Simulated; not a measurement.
**Li10Zn3Ge4O16, one structure, two calculations**

Cell: a Materials Project structure (computed, not necessarily an observed phase).

```
Li Zn Ge O
1.0
     5.37419    0.00000    0.00000
    -0.16991    6.48913    0.00000
    -0.35936   -0.39075   11.04367
Li Zn Ge O
10 3 4 16
Cartesian
  1.4350 4.4603 10.1791
  4.1969 3.2263 9.1126
  4.1972 1.4921 6.2729
  0.6072 5.8091 5.6298
  4.3137 0.0927 3.7868
  1.8698 6.0795 2.0491
  0.3023 1.2319 2.1814
  1.8617 3.4584 1.8674
  3.3359 1.6442 0.7150
  -0.0413 3.0576 0.6080
  3.3559 -0.1354 9.0529
  0.8895 2.9638 7.2391
  4.3636 3.4263 3.6961
  0.6481 1.1989 10.0208
  3.4637 4.7186 6.4306
  1.6360 1.6319 4.4166
  4.4121 5.2156 0.8964
  3.4725 4.6799 10.2619
  4.2076 1.3434 10.1635
  1.3923 -0.2274 9.3722
  0.9582 2.7698 9.2187
  4.2136 3.2929 7.2020
  3.9991 -0.2262 7.2436
  1.7280 4.4482 6.3385
  0.9289 1.3871 6.0280
  3.4182 1.7826 4.4206
  4.2048 4.9989 4.8311
  1.0982 0.1502 3.5726
  0.8572 2.8558 3.3652
  3.7898 3.6708 1.6986
  3.9859 0.1328 1.7864
  0.7930 4.8712 0.9103
  1.4294 1.8175 0.7190
```

Sites (sets of like atoms) are named by element and the number of their first atom in this list.

First run. Level of theory: DFT, PBE, plane waves and PAW, scalar-relativistic, 420 eV cutoff, Γ-centred 4×3×2 k-points, Fermi–Dirac smearing 0.02 eV.

```csv
site,atom,V_zz (10²¹ V/m²),η
Zn12,12,5.41,0.45
Zn13,13,-4.44,0.72
Ge14,14,-8.21,0.67
Ge15,15,2.86,0.92
Ge17,17,6.64,0.58
O18,18,9.61,0.40
O19,19,-7.49,0.89
O21,21,8.71,0.66
O23,23,-8.62,0.97
O24,24,9.40,0.66
O25,25,8.80,0.61
O27,27,8.02,0.79
O29,29,8.84,0.61
O30,30,7.80,0.50
```

Second run. The same atoms and settings, except that the functional is r2SCAN and the cutoff is 500 eV.

**Question.** What does the second run give?

**Answer.** 

```json
{"site": "Zn12", "atom": "12", "V_zz": "5.53", "η": "0.45", "change of V_zz": "+0.12"}
{"site": "Zn13", "atom": "13", "V_zz": "-4.49", "η": "0.71", "change of V_zz": "-0.05"}
{"site": "Ge14", "atom": "14", "V_zz": "-8.49", "η": "0.65", "change of V_zz": "-0.28"}
{"site": "Ge15", "atom": "15", "V_zz": "2.93", "η": "0.92", "change of V_zz": "+0.07"}
{"site": "Ge17", "atom": "17", "V_zz": "6.85", "η": "0.58", "change of V_zz": "+0.21"}
{"site": "O18", "atom": "18", "V_zz": "9.67", "η": "0.38", "change of V_zz": "+0.06"}
{"site": "O19", "atom": "19", "V_zz": "-7.46", "η": "0.95", "change of V_zz": "+0.03"}
{"site": "O21", "atom": "21", "V_zz": "8.74", "η": "0.63", "change of V_zz": "+0.03"}
{"site": "O23", "atom": "23", "V_zz": "8.50", "η": "0.97", "change of V_zz": "–"}
{"site": "O24", "atom": "24", "V_zz": "9.34", "η": "0.62", "change of V_zz": "-0.06"}
{"site": "O25", "atom": "25", "V_zz": "8.83", "η": "0.56", "change of V_zz": "+0.03"}
{"site": "O27", "atom": "27", "V_zz": "7.97", "η": "0.74", "change of V_zz": "-0.05"}
{"site": "O29", "atom": "29", "V_zz": "8.88", "η": "0.59", "change of V_zz": "+0.04"}
{"site": "O30", "atom": "30", "V_zz": "7.94", "η": "0.48", "change of V_zz": "+0.14"}
```

The largest change of V_zz along a kept axis is on Ge14, from -8.21 to -8.49. In per cent, |V_zz| changes by +1 to +2 on Zn, +2 to +3 on Ge, -1 to +2 on O (all sites that start above 0.5, bar those whose gradient vanishes or changes sign or whose main axis turns by over 40°). On O23 the largest principal value lies along another axis in the second run, so the two V_zz can't be compared directly. The table leaves out 19 of the 33 sites, with |V_zz| up to 10.49; their tensors move by 0.20 at most along any direction. The statements above cover all sites.

For the first run: With these PAW files V_zz is typically within 2 to 3 % of all-electron values, but misses above 10 % occur on Li.
For the second run: At this cell the r2SCAN pressure is -5 GPa, so with r2SCAN the cell would shrink if it were relaxed. The entry's cell may itself be off. The largest force is 0.6 eV/Å, so the atoms aren't at the calculated equilibrium and relaxing them would move these values. With these PAW files V_zz is typically within 2 to 3 % of all-electron values, but misses above 10 % occur on Li, Zn.

Of two timed runs behind this (inputs of 33 atoms), the shorter took 2.3 min of wall time and the longer 4.1 min, on one thread of Arm Neoverse V2. Launch command: `dft run input.yaml --threads 1 --pin off --max-ram 2560MiB --backend cpu --events-out ev --progress --plain --runs-dir out`. The hosts were shared, so the times are rough. The program was a development build.
